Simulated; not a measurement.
# LuNiC2 under changes of volume

One of the cells (11.359 Å³/atom); the others are scaled copies at fixed shape and fractional positions:

```xyz
4
Lattice="3.4477 0.0000 0.0000 0.0000 2.2284 2.9570 0.0000 -2.2284 2.9570" Properties=species:S:1:pos:R:3 pbc="T T T"
Lu    0.0000    0.0000    5.9035
Ni    1.7239    0.0000    2.3000
C     1.7239   -0.6870    4.1335
C     1.7239    0.6870    4.1335
```

The cell is a database's computed one.

| Quantity | Value |
| --- | --- |
| Program | unnamed code |
| Functional | PBEsol |
| Potentials or basis | all-electron LAPW, scalar-relativistic |
| Cutoff | 563 eV (chosen from the basis error) |
| Basis error allowed | 0.001 eV/atom |
| k mesh | 8 × 8 × 8 |
| Occupations | fermi-dirac, width 0.05 eV |
| Spin | collinear spin, ferromagnetic start |
| Starting moments | [0.0, 1.0, 0.0, 0.0] μB |

| volume (Å³/atom) | energy over the lowest point (meV/atom) | pressure (GPa) | largest force (eV/Å) |
| --- | --- | --- | --- |
| 10.677 | 18.77 | 11.7 | 1.067 |
| 10.905 | 5.88 | 6.5 | 0.747 |
| 11.132 | 0.00 | 1.8 | 0.446 |
| 11.359 | 0.43 | -2.4 | 0.163 |
| 11.586 | ? | ? | ? |
| 11.813 | 17.78 | -9.6 | 0.362 |
| 12.040 | 33.59 | -12.7 | 0.600 |

Question: What does the run at 11.586 Å³/atom give?

Answer: Energy over the lowest point 6.55 meV/atom; pressure -6.2 GPa; largest force 0.112 eV/Å.

Worked out: A Birch-Murnaghan fit of order 3 (a polynomial in V^(-2/3)) to the other rows has its minimum at 11.23 Å³/atom with B0 = V·E''(V) = 210 GPa and B' = 4.1 at fixed shape and positions, which overstates the stiffness. It gives 6.55 meV/atom at 11.586 Å³/atom, against the run's 6.55, and -dE/dV = -6.2 GPa, against -6.2.

Energies are extrapolated to zero smearing.

Caveats: the starting moments weren't kept; forces of over 1 eV/Å show positions far from the minimum, so gaps and moduli don't describe the material at rest (some runs).

Run times: 7 timed runs behind this (PBEsol single point; inputs of 4 atoms) took 2.9 to 3.2 min of wall time each (median 3 min), on 4 threads of Arm Neoverse V2. Launch command: `dft run input.yaml --threads 4 --pin off --max-ram 12288MiB --backend cpu --events-out ev --progress --plain --runs-dir out`. The hosts were shared, and the program was a development build.
